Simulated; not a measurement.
**CoO: the effect of functional**

Crystal: CoO.

```
Co O
1.0
     1.47474    0.85144    2.39012
    -1.47474    0.85144    2.39012
     0.00000   -1.70288    2.39012
Co O
1 1
Direct
  0.00000 0.00000 0.00000
  0.50000 0.50000 0.50000
```

The cell is a database's computed one.

The cell isn't the ideal one: volume scaled by 0.94.

Alike in all runs:

```yaml
Program: an electronic-structure code
Task: single point
Potentials_or_basis: all-electron LAPW, scalar-relativistic
Cutoff: 379 eV (chosen from the basis error)
Basis_error_allowed: 0.001 eV/atom
k_mesh: 11 × 11 × 11
Occupations: fermi-dirac, width 0.05 eV
Spin: collinear spin, ferromagnetic start
Starting_moments: "[2.0, 0.0] μB"
```

```tsv
functional	gap on the mesh (eV)	pressure (GPa)	moment (μB)
LDA	?	?	?
PBEsol	none	1.4	2.78
r2SCAN	0.18	14.5	3.00
```

Problem. What does the run with functional LDA give?

Solution. gap on the mesh none; pressure -11.0 GPa; moment 2.46 μB.

Caveats: a cell with one magnetic atom can't hold antiferromagnetic order, which such compounds often take; semilocal functionals often make such compounds metallic where correlation or magnetic order opens a gap, which also shifts bond lengths (some runs); an odd mesh through Γ misses points on the zone boundary, where band edges often lie (some runs).

A gap of «none» marks a metal or a gap under the smearing width.

Wall-clock times with 2 atoms in the input: PBEsol single point, 37 s; LDA single point, 41 s; r2SCAN single point, 76 s. They ran on 2 threads of AMD EPYC 7R43 (Zen 3). Launch command: `dft run input.yaml --threads 2 --pin off --max-ram 6144MiB --backend cpu --events-out ev --progress --plain --runs-dir out`. This isn't a like-for-like benchmark. The hosts were shared, and the program was a development build.
